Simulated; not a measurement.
**Relaxation of InHg**

All numbers below come from DFT PBE, scalar-relativistic, plane waves, PAW. (420 eV cutoff, 12×12×4 k-mesh, Gaussian smearing of 0.10 eV, no spin polarisation)

What was changed: biaxial strain in the a-b plane, c and atoms relaxed: -3.0 %.

Spin–orbit coupling is left out, which can shift energies with elements as heavy as these.

Input:

```yaml
crystal:
  lattice:
    - [3.6576364075, 0.0, 0.0]
    - [-1.8288182038, 3.1676060467, 0.0]
    - [0.0, 0.0, 13.5592060139]
  atoms:
    - { symbol: In, position: [0.6666666667, 0.3333333333, 0.8333333333] }
    - { symbol: In, position: [0.3333333333, 0.6666666667, 0.1666666667] }
    - { symbol: In, position: [0.0, 0.0, 0.5] }
    - { symbol: Hg, position: [0.0, 0.0, 0.0] }
    - { symbol: Hg, position: [0.6666666667, 0.3333333333, 0.3333333333] }
    - { symbol: Hg, position: [0.3333333333, 0.6666666667, 0.6666666667] }
basis:
  ecutwfc: 420
kpoints:
  mp_grid: { grid: [12, 12, 4] }
hamiltonian:
  xc: pbe
scf:
  occupations: { method: gaussian, width: 0.1 }
output:
  forces: true
  stress: true
  eigenvalues: true
relax:
  adjacent_minimum: "off"
  f_tol: 0.008
  max_steps: 40
  cell: { stress_tol: 0.015, fix: [a, b, gamma] }
```

F is the free energy. Steps run on the plane waves of an earlier cell, but the last one, and at times one on the way, on a freshly chosen basis, so a repeated geometry can differ a little in energy. The held parts of the cell keep their stress, so P needn't end at zero.

Steps:

| step | F − F(1) (eV) | largest force component (eV/Å) | V (Å³/atom) | P (GPa) |
| --- | --- | --- | --- | --- |
| 1 | 0.0000 | 0.000 | 26.183 | 1.14 |
| 2 | -0.0152 | 0.000 | 26.533 | 0.86 |
| 3 | -0.0188 | 0.000 | 27.809 | -0.73 |
| 4 | -0.0323 | 0.000 | 27.216 | -0.04 |
| 5 | -0.0323 | 0.000 | 27.231 | -0.06 |
| 6 | -0.0339 | 0.000 | 27.231 | -0.07 |

Relaxed structure:

```cif
data_structure
_symmetry_space_group_name_H-M 'P 1'
_symmetry_Int_Tables_number 1
_cell_length_a 3.6576
_cell_length_b 3.6576
_cell_length_c 14.1023
_cell_angle_alpha 90.000
_cell_angle_beta 90.000
_cell_angle_gamma 120.000
_cell_volume 163.39
loop_
_atom_site_label
_atom_site_type_symbol
_atom_site_fract_x
_atom_site_fract_y
_atom_site_fract_z
_atom_site_occupancy
In1 In 0.66667 0.33333 0.83333 1
In2 In 0.33333 0.66667 0.16667 1
In3 In 0.00000 0.00000 0.50000 1
Hg1 Hg 0.00000 0.00000 0.00000 1
Hg2 Hg 0.66667 0.33333 0.33333 1
Hg3 Hg 0.33333 0.66667 0.66667 1
```

The structure is trigonal, space group R-3m (No. 166). Conventional cell: a = 3.658 Å, b = 3.658 Å, c = 14.102 Å, α = 90.00°, β = 90.00°, γ = 120.00°. In (site symmetry -3m) has 6 Hg at 3.16 Å as nearest neighbours. Hg (site symmetry -3m) is surrounded by 6 In at 3.16 Å.

The run converged. The run took roughly 50 core-seconds.